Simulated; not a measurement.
## COS on several surfaces: where does it stick?

Plane-wave DFT, PBE+D3(BJ), scalar-relativistic PAW potentials, cutoff 420 eV, no spin-orbit coupling; no spin polarisation. One COS on the relaxed slab of each surface, relaxed from 2 to 3 starts; the lowest end is kept. E_ads counts from the clean slab and the free molecule, negative is bound, no zero-point or thermal terms.

| surface | area per molecule (Å²) | slab thickness (Å) |
| --- | --- | --- |
| Au (Fm-3m)(111), top plane Au | 29 | 4.7 |
| W (Im-3m)(100), top plane W | 40 | 6.3 |
| Al (Fm-3m)(100), top plane Al | 71 | 6.0 |

**Question.** Order the surfaces by binding, and say what becomes of the molecule.

**Answer.**
| surface | E_ads (eV) | ends as | lowest atom over the slab (Å) |
| --- | --- | --- | --- |
| W (Im-3m)(100), top plane W | -7.38 | CO + S | 0.69 |
| Au (Fm-3m)(111), top plane Au | -0.40 | one piece | 3.20 |
| Al (Fm-3m)(100), top plane Al | -0.22 | one piece | 3.36 |

**Question.** What does that mean for selective growth or etching at 600 K?

**Answer.** Where it stays in one piece the residence time is τ = 10⁻¹³ s × exp(−E_ads/k_BT): Au (Fm-3m)(111), top plane Au 10^-10 s, Al (Fm-3m)(100), top plane Al 10^-11 s. Where it came apart without a barrier in the relaxation, the energy is that of a reaction, and the way back is recombination. The spread of 7.16 eV between the strongest and the weakest surface is 138 k_BT, which favours W (Im-3m)(100), top plane W. Selectivity in a process also hangs on barriers, coverage, defects and the groups that really cover the surface; few starts were tried, so lower ends can exist.

Spin-orbit coupling, left out, matters for the members with heavy elements. Spin was left out for W (Im-3m)(100), top plane W, Al (Fm-3m)(100), top plane Al, where a magnetic state may lie lower. Slabs are thin, meshes coarse (errors of a tenth or two of an eV), and their faces ideal or simply closed, not reconstructed as in a reactor.

Cost: about 300 core-minutes for the runs cited, on Arm Neoverse V2, Intel Xeon Processor @ 2.50GHz (Skylake/Cascade Lake), Intel Xeon Platinum 8259CL (Skylake/Cascade Lake) (shared hosts).